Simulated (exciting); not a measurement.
# BePd (Pm-3m) in exciting: reference runs

Reference runs on BePd: the cell as given, and energy against volume gives the equilibrium volume and stiffness.

Everything below comes from runs of exciting sodium. Logs are shortened: lines on timing, memory, paths and dates and some standing lists are left out, and cuts for length are marked.

### 1 The structure

Symmetry: Pm-3m, No. 221, cubic system. The conventional cell has a = 2.813 Å, b = 2.813 Å, c = 2.813 Å, α = 90.00°, β = 90.00°, γ = 90.00°. Pd (site symmetry m-3m) has 8 Be at 2.44 Å as nearest neighbours. Around Be (site symmetry m-3m) lie 8 Pd at 2.44 Å.

### 2 Single point, PBEsol

input.xml reads:

```xml
<input>
  <title>BePd</title>
  <structure speciespath="./" tshift="false">
    <crystal scale="1">
      <basevect>5.315799588572 0.000000000000 0.000000000000</basevect>
      <basevect>0.000000000000 5.315799588572 0.000000000000</basevect>
      <basevect>0.000000000000 0.000000000000 5.315799588572</basevect>
    </crystal>
    <species speciesfile="Pd.xml" rmt="2.3">
      <atom coord="0.500000000000 0.500000000000 0.500000000000"/>
    </species>
    <species speciesfile="Be.xml" rmt="1.45">
      <atom coord="0.000000000000 0.000000000000 0.000000000000"/>
    </species>
  </structure>
  <groundstate do="fromscratch" ngridk="9 9 9" rgkmax="7" gmaxvr="14" lmaxapw="10" lmaxmat="10" lmaxvr="8" xctype="GGA_PBE_SOL" stype="Fermi Dirac" swidth="0.00183747" nempty="14" ValenceRelativity="iora*" epsengy="1e-05" epspot="1e-05" maxscl="60" tforce="true" outputlevel="normal"/>
  <properties>
    <chargedensityplot>
      <plot3d>
        <box grid="15 15 15">
          <origin coord="0 0 0"/>
          <point coord="1 0 0"/>
          <point coord="0 1 0"/>
          <point coord="0 0 1"/>
        </box>
      </plot3d>
    </chargedensityplot>
    <elfplot>
      <plot3d>
        <box grid="15 15 15">
          <origin coord="0 0 0"/>
          <point coord="1 0 0"/>
          <point coord="0 1 0"/>
          <point coord="0 0 1"/>
        </box>
      </plot3d>
    </elfplot>
    <exccplot>
      <plot3d>
        <box grid="15 15 15">
          <origin coord="0 0 0"/>
          <point coord="1 0 0"/>
          <point coord="0 1 0"/>
          <point coord="0 0 1"/>
        </box>
      </plot3d>
    </exccplot>
  </properties>
</input>
```

Potentials or basis: all-electron LAPW+lo, shipped species files, valence relativity iora*.

The run is started by

```
$ OMP_NUM_THREADS=1 exciting_smp
```

INFO.OUT:

```text
================================================================================
EXCITING SODIUM started
[... 10 lines left out ...]

 Lattice vectors (cartesian) :
      5.3157995886      0.0000000000      0.0000000000
      0.0000000000      5.3157995886      0.0000000000
      0.0000000000      0.0000000000      5.3157995886

 Reciprocal lattice vectors (cartesian) :
      1.1819831057      0.0000000000      0.0000000000
      0.0000000000      1.1819831057      0.0000000000
      0.0000000000      0.0000000000      1.1819831057

 Unit cell volume                           :     150.2124043423
 Brillouin zone volume                      :       1.6513297589

 Species :    1 (Pd)
     parameters loaded from                 :    Pd.xml
     name                                   :    palladium
     nuclear charge                         :     -46.00000000
     electronic charge                      :      46.00000000
     atomic mass                            :  193991.79260000
     muffin-tin radius                      :       2.30000000
     # of radial points in muffin-tin       :     350

     atomic positions (lattice) :
       1 :   0.50000000  0.50000000  0.50000000

 Species :    2 (Be)
     parameters loaded from                 :    Be.xml
     name                                   :    beryllium
     nuclear charge                         :      -4.00000000
     electronic charge                      :       4.00000000
     atomic mass                            :   16428.20279000
     muffin-tin radius                      :       1.45000000
     # of radial points in muffin-tin       :     250

     atomic positions (lattice) :
       1 :   0.00000000  0.00000000  0.00000000

 Total number of atoms per unit cell        :       2

 Spin treatment                             :    spin-unpolarised

 Number of Bravais lattice symmetries       :      48
 Number of crystal symmetries               :      48

 k-point grid                               :       9    9    9
 Total number of k-points                   :      35
 k-point set is reduced with crystal symmetries

 R^MT_min * |G+k|_max (rgkmax)              :       7.00000000
 Species with R^MT_min                      :       2 (Be)
 Maximum |G+k| for APW functions            :       4.82758621
 Maximum |G| for potential and density      :      14.00000000

 G-vector grid sizes                        :      24    24    24
 Total number of G-vectors                  :    6979

 Maximum angular momentum used for
     APW functions                          :      10
     computing H and O matrix elements      :      10
     potential and density                  :       8
     inner part of muffin-tin               :       2

 Total nuclear charge                       :     -50.00000000
 Total electronic charge                    :      50.00000000
 Total core charge                          :      30.00000000
 Total valence charge                       :      20.00000000

 Number of empty states                     :      14
 Total number of valence states             :      25

 Maximum Hamiltonian size                   :     310
 Maximum number of plane-waves              :     296
 Total number of local-orbitals             :      14

 Exchange-correlation type                  :      22
     PBEsol, Phys. Rev. Lett. 100, 136406 (2008)
     Generalised gradient approximation (GGA)

[... 20 lines left out ...]
+ SCF iteration number :    1                                                  +
++++++++++++++++++++++++++++++++++++++++++++++++++++++++++++++++++++++++++++++++
 Total energy                               :     -5026.33308057
 _______________________________________________________________
 Fermi energy                               :         0.44444179
 Kinetic energy                             :      5301.64203486
 Coulomb energy                             :    -10184.40112973
 Exchange energy                            :      -140.64137181
 Correlation energy                         :        -2.93261389
[... 647 lines left out ...]
 RMS change in effective potential (target) :  0.474966E-06  ( 0.100000E-04)
 Absolute change in total energy   (target) :  0.570665E-05  ( 0.100000E-04)
 Charge distance                   (target) :  0.645432E-08  ( 0.100000E-04)
 Abs. change in max-nonIBS-force   (target) :   0.00000      ( 0.500000E-04)

++++++++++++++++++++++++++++++++++++++++++++++++++++++++++++++++++++++++++++++++
| Convergency criteria checked for the last 2 iterations                       +
| Convergence targets achieved. Performing final SCF iteration                 +
++++++++++++++++++++++++++++++++++++++++++++++++++++++++++++++++++++++++++++++++
 Total energy                               :     -5059.34295278
 _______________________________________________________________
 Fermi energy                               :         0.38754254
 Kinetic energy                             :      5281.93458108
 Coulomb energy                             :    -10196.72856275
 Exchange energy                            :      -141.60813263
 Correlation energy                         :        -2.94083848

 DOS at Fermi energy (states/Ha/cell)       :        23.77509821

 Electron charges :
     core                                   :        30.00000000
     core leakage                           :         0.00699650
     valence                                :        20.00000000
     interstitial                           :         3.23946703
     charge in muffin-tin spheres :
                  atom     1    Pd          :        44.39230863
                  atom     2    Be          :         2.36822434
     total charge in muffin-tins            :        46.76053297
     total charge                           :        50.00000000

++++++++++++++++++++++++++++++++++++++++++++++++++++++++++++++++++++++++++++++++
+ Self-consistent loop stopped                                                 +
++++++++++++++++++++++++++++++++++++++++++++++++++++++++++++++++++++++++++++++++
 STATE.OUT is written

--------------------------------------------------------------------------------
- Writing atomic positions and forces                                          -
--------------------------------------------------------------------------------

 Atomic positions (lattice) :
 atom     1  Pd  :     0.50000000    0.50000000    0.50000000
 atom     2  Be  :     0.00000000    0.00000000    0.00000000

 Total atomic forces including IBS (cartesian) :
 atom     1  Pd  :     0.00000000    0.00000000    0.00000000
 atom     2  Be  :    -0.00000000   -0.00000000   -0.00000000

 Atomic force components including IBS (cartesian) :
 atom     1  Pd  :    -0.00000000   -0.00000000    0.00000000   HF force
                 :     0.00000000   -0.00000000    0.00000000   core correction
                 :     0.00000000   -0.00000000   -0.00000000   IBS correction
 atom     2  Be  :     0.00000000    0.00000000    0.00000000   HF force
                 :    -0.00000000    0.00000000    0.00000000   core correction
                 :    -0.00000000    0.00000000    0.00000000   IBS correction

********************************************************************************
[... 7 lines left out ...]
| EXCITING SODIUM stopped                                                      =
================================================================================
```

It took 1.9 min on 1 thread of Arm Neoverse V2, shared host; peak memory 0.12 GiB.

Results:

```
Free energy                                       : -137671.7424 eV
Band gap on the k mesh                            : none (metal or under the smearing width)
All electrons inside the program's atomic spheres : Pd 44.39; Be 2.37 (radii Pd 2.3, Be 1.45 bohr)
```

Caveat: the log's total energy holds no entropy term; the free energy is that total less TS from the occupations.

### 3 Equation of state, PBEsol, 10.46 Å³/atom (volume scaled by 0.94)

input.xml reads:

```xml
<input>
  <title>BePd</title>
  <structure speciespath="./" tshift="false">
    <crystal scale="1">
      <basevect>5.207283433649 0.000000000000 0.000000000000</basevect>
      <basevect>0.000000000000 5.207283433649 0.000000000000</basevect>
      <basevect>0.000000000000 0.000000000000 5.207283433649</basevect>
    </crystal>
    <species speciesfile="Pd.xml" rmt="2.3">
      <atom coord="0.500000000000 0.500000000000 0.500000000000"/>
    </species>
    <species speciesfile="Be.xml" rmt="1.45">
      <atom coord="0.000000000000 0.000000000000 0.000000000000"/>
    </species>
  </structure>
  <groundstate do="fromscratch" ngridk="9 9 9" rgkmax="7" gmaxvr="14" lmaxapw="10" lmaxmat="10" lmaxvr="8" xctype="GGA_PBE_SOL" stype="Fermi Dirac" swidth="0.00183747" nempty="14" ValenceRelativity="iora*" epsengy="1e-05" epspot="1e-05" maxscl="60" outputlevel="normal"/>
</input>
```

Potentials or basis: all-electron LAPW+lo, shipped species files, valence relativity iora*.

The run is started by

```
$ OMP_NUM_THREADS=1 exciting_smp
```

It took 2.1 min on 1 thread of Arm Neoverse V2, shared host; peak memory 0.12 GiB.

The run converged. Its results:

```yaml
Free_energy: -137671.7151 eV
Band_gap_on_the_k_mesh: none (metal or under the smearing width)
All_electrons_inside_the_program's_atomic_spheres: Pd 44.46; Be 2.40 (radii Pd 2.3, Be 1.45 bohr)
```

Caveat: the log's total energy holds no entropy term; the free energy is that total less TS from the occupations.

### 4 Equation of state, PBEsol, 10.68 Å³/atom (volume scaled by 0.96)

Edit input.xml of step 3 so:

```diff
@@ -4,5 +4,5 @@
     <crystal scale="1">
-      <basevect>5.207283433649 0.000000000000 0.000000000000</basevect>
-      <basevect>0.000000000000 5.207283433649 0.000000000000</basevect>
-      <basevect>0.000000000000 0.000000000000 5.207283433649</basevect>
+      <basevect>5.243955651954 0.000000000000 0.000000000000</basevect>
+      <basevect>0.000000000000 5.243955651954 0.000000000000</basevect>
+      <basevect>0.000000000000 0.000000000000 5.243955651954</basevect>
     </crystal>
```

The run is started by

```
$ OMP_NUM_THREADS=1 exciting_smp
```

Run time: 94 s. Hardware: 1 thread of Arm Neoverse V2, shared host; peak memory 0.12 GiB.

Results (log left out):

```yaml
Free_energy: -137671.7361 eV
Band_gap_on_the_k_mesh: none (metal or under the smearing width)
All_electrons_inside_the_program's_atomic_spheres: Pd 44.44; Be 2.39 (radii Pd 2.3, Be 1.45 bohr)
```

Caveat: the log's total energy holds no entropy term; the free energy is that total less TS from the occupations.

### 5 Equation of state, PBEsol, 10.91 Å³/atom (volume scaled by 0.98)

Edit input.xml of step 4 so:

```diff
@@ -4,5 +4,5 @@
     <crystal scale="1">
-      <basevect>5.243955651954 0.000000000000 0.000000000000</basevect>
-      <basevect>0.000000000000 5.243955651954 0.000000000000</basevect>
-      <basevect>0.000000000000 0.000000000000 5.243955651954</basevect>
+      <basevect>5.280122006260 0.000000000000 0.000000000000</basevect>
+      <basevect>0.000000000000 5.280122006260 0.000000000000</basevect>
+      <basevect>0.000000000000 0.000000000000 5.280122006260</basevect>
     </crystal>
```

The run is started by

```
$ OMP_NUM_THREADS=1 exciting_smp
```

Wall time 77 s (1 thread of Arm Neoverse V2, shared host); peak memory 0.12 GiB.

The run converged. Its results:

```
Free energy                                       : -137671.7447 eV
Band gap on the k mesh                            : none (metal or under the smearing width)
All electrons inside the program's atomic spheres : Pd 44.41; Be 2.38 (radii Pd 2.3, Be 1.45 bohr)
```

Caveat: the log's total energy holds no entropy term; the free energy is that total less TS from the occupations.

### 6 Equation of state, PBEsol, 11.13 Å³/atom

Edit input.xml of step 5 so:

```diff
@@ -4,5 +4,5 @@
     <crystal scale="1">
-      <basevect>5.280122006260 0.000000000000 0.000000000000</basevect>
-      <basevect>0.000000000000 5.280122006260 0.000000000000</basevect>
-      <basevect>0.000000000000 0.000000000000 5.280122006260</basevect>
+      <basevect>5.315799588572 0.000000000000 0.000000000000</basevect>
+      <basevect>0.000000000000 5.315799588572 0.000000000000</basevect>
+      <basevect>0.000000000000 0.000000000000 5.315799588572</basevect>
     </crystal>
```

Potentials or basis: all-electron LAPW+lo, shipped species files, valence relativity iora*.

The run is started by

```
$ OMP_NUM_THREADS=1 exciting_smp
```

It took 100 s on 1 thread of Arm Neoverse V2, shared host; peak memory 0.12 GiB.

It converged, with:

```
Free energy                                       : -137671.7424 eV
Band gap on the k mesh                            : none (metal or under the smearing width)
All electrons inside the program's atomic spheres : Pd 44.39; Be 2.37 (radii Pd 2.3, Be 1.45 bohr)
```

Caveat: the log's total energy holds no entropy term; the free energy is that total less TS from the occupations.

### 7 Equation of state, PBEsol, 11.35 Å³/atom (volume scaled by 1.02)

Edit input.xml of step 6 so:

```diff
@@ -4,5 +4,5 @@
     <crystal scale="1">
-      <basevect>5.315799588572 0.000000000000 0.000000000000</basevect>
-      <basevect>0.000000000000 5.315799588572 0.000000000000</basevect>
-      <basevect>0.000000000000 0.000000000000 5.315799588572</basevect>
+      <basevect>5.351004585341 0.000000000000 0.000000000000</basevect>
+      <basevect>0.000000000000 5.351004585341 0.000000000000</basevect>
+      <basevect>0.000000000000 0.000000000000 5.351004585341</basevect>
     </crystal>
```

The run is started by

```
$ OMP_NUM_THREADS=1 exciting_smp
```

Run time: 2.3 min. Hardware: 1 thread of Arm Neoverse V2, shared host; peak memory 0.12 GiB.

The run converged. Its results:

* Free energy: -137671.7303 eV
* Band gap on the k mesh: none (metal or under the smearing width)
* All electrons inside the program's atomic spheres: Pd 44.37; Be 2.36 (radii Pd 2.3, Be 1.45 bohr)

Caveat: the log's total energy holds no entropy term; the free energy is that total less TS from the occupations.

### 8 Equation of state, PBEsol, 11.57 Å³/atom (volume scaled by 1.04)

Edit input.xml of step 7 so:

```diff
@@ -4,5 +4,5 @@
     <crystal scale="1">
-      <basevect>5.351004585341 0.000000000000 0.000000000000</basevect>
-      <basevect>0.000000000000 5.351004585341 0.000000000000</basevect>
-      <basevect>0.000000000000 0.000000000000 5.351004585341</basevect>
+      <basevect>5.385752341898 0.000000000000 0.000000000000</basevect>
+      <basevect>0.000000000000 5.385752341898 0.000000000000</basevect>
+      <basevect>0.000000000000 0.000000000000 5.385752341898</basevect>
     </crystal>
```

The run is started by

```
$ OMP_NUM_THREADS=1 exciting_smp
```

Wall time 3.4 min (1 thread of Arm Neoverse V2, shared host); peak memory 0.12 GiB.

It converged, with:

| Item | Value |
| --- | --- |
| Free energy | -137671.7089 eV |
| Band gap on the k mesh | none (metal or under the smearing width) |
| All electrons inside the program's atomic spheres | Pd 44.35; Be 2.35 (radii Pd 2.3, Be 1.45 bohr) |

Caveat: the log's total energy holds no entropy term; the free energy is that total less TS from the occupations.

### 9 Equation of state, PBEsol, 11.80 Å³/atom (volume scaled by 1.06)

Edit input.xml of step 8 so:

```diff
@@ -4,5 +4,5 @@
     <crystal scale="1">
-      <basevect>5.385752341898 0.000000000000 0.000000000000</basevect>
-      <basevect>0.000000000000 5.385752341898 0.000000000000</basevect>
-      <basevect>0.000000000000 0.000000000000 5.385752341898</basevect>
+      <basevect>5.420057421985 0.000000000000 0.000000000000</basevect>
+      <basevect>0.000000000000 5.420057421985 0.000000000000</basevect>
+      <basevect>0.000000000000 0.000000000000 5.420057421985</basevect>
     </crystal>
```

Potentials or basis: all-electron LAPW+lo, shipped species files, valence relativity iora*.

The run is started by

```
$ OMP_NUM_THREADS=1 exciting_smp
```

Wall time 1.8 min (1 thread of Arm Neoverse V2, shared host); peak memory 0.12 GiB.

The run converged. Its results:

```yaml
Free_energy: -137671.6797 eV
Band_gap_on_the_k_mesh: none (metal or under the smearing width)
All_electrons_inside_the_program's_atomic_spheres: Pd 44.34; Be 2.35 (radii Pd 2.3, Be 1.45 bohr)
```

Caveat: the log's total energy holds no entropy term; the free energy is that total less TS from the occupations.

### 10 Equation of state, PBEsol

Potentials or basis: all-electron LAPW+lo, shipped species files, valence relativity iora*.

No new run: the results of the series are fitted here.

Results:

- Equilibrium volume: 10.97 Å³/atom
- Bulk modulus: 190 GPa
- Pressure derivative of the bulk modulus: 4.1

Energy against volume, from the lowest point:
| volume (Å³/atom) | energy (meV/atom) |
| --- | --- |
| 10.462 | 14.82 |
| 10.684 | 4.30 |
| 10.907 | 0.00 |
| 11.130 | 1.15 |
| 11.352 | 7.23 |
| 11.575 | 17.90 |
| 11.797 | 32.53 |
